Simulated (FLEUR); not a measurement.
# AlIr (Pm-3m) in FLEUR: notebook, part 2 of 2

FLEUR MaX-R8.1 (later development tree). The steps go on from the part before.

**6. Equation of state, SCAN, 13.96 Å³/atom (volume scaled by 1.04)**

Changes to inp.xml since step 5:

```diff
@@ -27,3 +27,3 @@
       <xi:include xmlns:xi="http://www.w3.org/2001/XInclude" href="sym.xml"> </xi:include>
-      <bulkLattice scale="1.0000000000">
+      <bulkLattice scale="1.0131594038">
          <bravaisMatrix>
```

Potentials or basis: all-electron, FLAPW.

Started as:

```bash
> inpgen -f crystal.txt -profile fastHighL
> # inp.xml edited to the form shown
> fleur_MPI
```

It took 67 s on 1 thread of Arm Neoverse V2, shared host; peak memory 0.09 GiB.

It converged, with:

- Free energy: -492537.9085 eV
- Band gap on the k mesh: none (metal or under the smearing width)
- Valence electrons inside the program's atomic spheres: Ir 29.66; Al 8.61 (radii Ir 2.52, Al 1.83 bohr)

Caveat: the meta-GGA is that of a development version, with a GGA for the radial functions and cores and without core tails.

**7. Equation of state, SCAN, 14.23 Å³/atom (volume scaled by 1.06)**

Changes to inp.xml since step 6:

```diff
@@ -27,3 +27,3 @@
       <xi:include xmlns:xi="http://www.w3.org/2001/XInclude" href="sym.xml"> </xi:include>
-      <bulkLattice scale="1.0131594038">
+      <bulkLattice scale="1.0196128224">
          <bravaisMatrix>
```

Started as:

```bash
> inpgen -f crystal.txt -profile fastHighL
> # inp.xml edited to the form shown
> fleur_MPI
```

Wall time 73 s (1 thread of Arm Neoverse V2, shared host); peak memory 0.09 GiB.

It converged, with:

```yaml
Free_energy: -492537.8529 eV
Band_gap_on_the_k_mesh: none (metal or under the smearing width)
Valence_electrons_inside_the_program's_atomic_spheres: Ir 29.63; Al 8.59 (radii Ir 2.52, Al 1.83 bohr)
```

Caveat: the meta-GGA is that of a development version, with a GGA for the radial functions and cores and without core tails.

**8. Equation of state, SCAN**

Potentials or basis: all-electron, FLAPW.

This step only gathers the single runs of the series.

Results:

```yaml
Equilibrium_volume: 13.11 Å³/atom
Bulk_modulus: 271 GPa
```

Energy against volume, from the lowest point:
| volume (Å³/atom) | energy (meV/atom) |
| --- | --- |
| 12.621 | 13.33 |
| 12.890 | 0.00 |
| 13.427 | 2.86 |
| 13.964 | 38.48 |
| 14.232 | 66.32 |

Caveat: the meta-GGA is that of a development version, with a GGA for the radial functions and cores and without core tails.
